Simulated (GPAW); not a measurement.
## Ta3W: band structure with PBEsol

The system is Ta3W.

```xyz
4
Lattice="0.0000 3.2672 3.2672 3.2672 0.0000 3.2672 3.2672 3.2672 0.0000" Properties=species:S:1:pos:R:3 pbc="T T T"
W     0.0000    0.0000    0.0000
Ta    3.2672    3.2672    3.2672
Ta    4.9008    4.9008    4.9008
Ta    1.6336    1.6336    1.6336
```

The cell comes from a database or a generator and needn't be the stable form of this composition.

- Program: GPAW 26.7.0
- Task: band structure
- Functional: PBEsol
- Potentials or basis: PAW data sets generated in the run's folder for this functional
- Cutoff: 600 eV
- Basis: pw
- k mesh: 7 × 7 × 7
- Occupations: fermi-dirac, width 0.05 eV
- Spin: no spin polarisation
- Maxiter: 150
- Band path: GXWKGLUWLK,UX
- Band points: 80

| Property | Result |
| --- | --- |
| Pressure | -4.8 GPa |
| Band gap along the path | none (metal or under the smearing width) |

Levels at the corners of the path, in eV from the Fermi level:
| point | band 24 | band 25 | band 26 | band 27 | band 28 | band 29 | band 30 | band 31 |
| --- | --- | --- | --- | --- | --- | --- | --- | --- |
| Γ | -1.35 | -1.35 | 0.48 | 0.48 | 0.48 | 3.50 | 3.50 | 4.70 |
| X | -1.02 | 0.83 | 0.83 | 1.22 | 1.22 | 1.63 | 1.63 | 2.54 |
| W | -0.90 | -0.66 | -0.62 | -0.52 | -0.52 | 2.32 | 2.50 | 2.50 |
| K | -1.17 | -0.08 | -0.02 | -0.02 | 0.31 | 1.76 | 1.96 | 2.30 |
| Γ | -1.35 | -1.35 | 0.48 | 0.48 | 0.48 | 3.50 | 3.50 | 4.70 |
| L | -1.55 | -1.46 | -1.46 | -1.09 | -1.09 | 3.49 | 3.49 | 4.04 |
| U | -1.17 | -0.08 | -0.02 | -0.02 | 0.31 | 1.76 | 1.96 | 2.30 |
| W | -0.90 | -0.66 | -0.62 | -0.52 | -0.52 | 2.32 | 2.50 | 2.50 |
| L | -1.55 | -1.46 | -1.46 | -1.09 | -1.09 | 3.49 | 3.49 | 4.04 |
| K | -1.17 | -0.08 | -0.02 | -0.02 | 0.31 | 1.76 | 1.96 | 2.30 |
| U | -1.17 | -0.08 | -0.02 | -0.02 | 0.31 | 1.76 | 1.96 | 2.30 |
| X | -1.02 | 0.83 | 0.83 | 1.22 | 1.22 | 1.63 | 1.63 | 2.54 |

Wall time 2.6 min on 1 thread of Arm Neoverse V2, on a shared host, peak memory 0.51 GiB.

Caveat: spin-orbit coupling is left out, which moves the levels of the heavy elements.
